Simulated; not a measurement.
**GdS (Fm-3m): ferro- and antiferromagnetic starts**

Geometry: a structure from the Materials Project, repeated to hold the magnetic orders; nothing is relaxed.

Functional, mesh and filling: LDA, 9×9×7 k mesh, Fermi–Dirac smearing of 0.05 eV. PAW means the program on its default frozen-core files; LAPW is all-electron LAPW. Site moments are integrated in spheres about the atoms, whose radii differ between the methods.

The first input and its command:

```yaml
crystal:
  lattice:
    - [0.0, -2.7955983963, 2.7955983963]
    - [0.0, 2.7955983963, 2.7955983963]
    - [-5.5911967926, 0.0, 0.0]
  atoms:
    - { symbol: Gd, position: [0.0, 0.0, 0.0], spin: 7.0 }
    - { symbol: Gd, position: [0.5, 0.5, 0.5], spin: 7.0 }
    - { symbol: S, position: [0.0, 0.0, 0.5] }
    - { symbol: S, position: [0.5, 0.5, 0.0] }
magnetization:
  spin_polarized: true
kpoints:
  mp_grid: { grid: [9, 9, 7] }
scf:
  occupations: { method: fermi_dirac, width: 0.05 }
hamiltonian:
  xc: lda
  pseudopotentials: { kind: paw }
output:
  forces: true
  stress: true
  eigenvalues: true
  populations: true
  write_density: true
  write_potential: true
  elf: true
  volumetric_format: npy
```

Command: `dft run input.yaml --threads 2 --pin off --max-ram 6144MiB --backend cpu --events-out ev --progress --plain --runs-dir out`

The input for «start Gd1↑ Gd2↓» by LAPW differs from it in these lines, output keys apart:

```diff
-    - { symbol: Gd, position: [0.5, 0.5, 0.5], spin: 7.0 }
+    - { symbol: Gd, position: [0.5, 0.5, 0.5], spin: -7.0 }
-  pseudopotentials: { kind: paw }
+  pseudopotentials: { kind: all_electron, lapw: { basis_error: 0.001 } }
```

Energies count from the run that starts all moments parallel. Patterns list the atoms that start with 0.5 μB or more.

| start | ΔF PAW (meV/atom) | ΔF LAPW (meV/atom) | largest moment, PAW (μB) | M, PAW (μB/cell) | order at the end, PAW | P, PAW (GPa) |
| --- | --- | --- | --- | --- | --- | --- |
| Gd1↑, Gd2↑ | 0.0 | 0.0 | ? | 13.61 | kept | -5.4 |
| Gd1↑, Gd2↓ | -5.7 | -5.7 | ? | 0.00 | kept | -5.4 |
| no spin polarisation | +3333.9 | – | 0.00 | 0.00 | – | -6.5 |

Question: What belongs in the row "Gd1↑, Gd2↓", column "largest moment, PAW (μB)"?

Answer: 6.77.

Question: What belongs in the row "Gd1↑, Gd2↑", column "largest moment, PAW (μB)"?

Answer: 6.75.

Question: Map the PAW energies of the orders that kept their pattern on E = −Σ J s_i s_j over ordered pairs, with couplings only between Gd atoms 3.95 Å apart. What J follows?

Answer: Per Gd atom, ΔE = Σ J·(n_parallel state − n_order), where n is the mean of Σ s_i s_j over a shell: Gd1↑, Gd2↓ has ΔE = -11.5 meV and Δn = 16.0. This gives J(3.95 Å) = -0.72 meV, which fits exactly since there are as many orders as couplings. All other shells are lumped into these numbers, so they are effective couplings.

The lowest of these ends as follows. Site moments (μB): Gd1 6.77, Gd2 -6.77, S3 0.01, S4 -0.01. Cell moment 0.00 μB. Orders of other supercells weren't tried and can lie lower.

The PAW files were made with PBE; the program remakes their cores once for the run's functional and then keeps them frozen. Without U a semilocal functional puts the f levels too near the Fermi level, which can change moments and the order of magnetic states; site and cell moments are spin moments. Spin–orbit coupling is left out although heavy atoms are present. With open f shells a run can end in a state that isn't the lowest. None of this fixes the real material's magnetic order: only patterns that fit the cell were computed, at zero temperature, with a functional that can overstate moments.

Timing: 5 timed runs behind this (inputs of 4 atoms) took 4.4 to 56 s of wall time each (median 14 s), on 2 threads of Intel Xeon Platinum 8375C (Ice Lake). The hosts were shared, and the program was a development build.
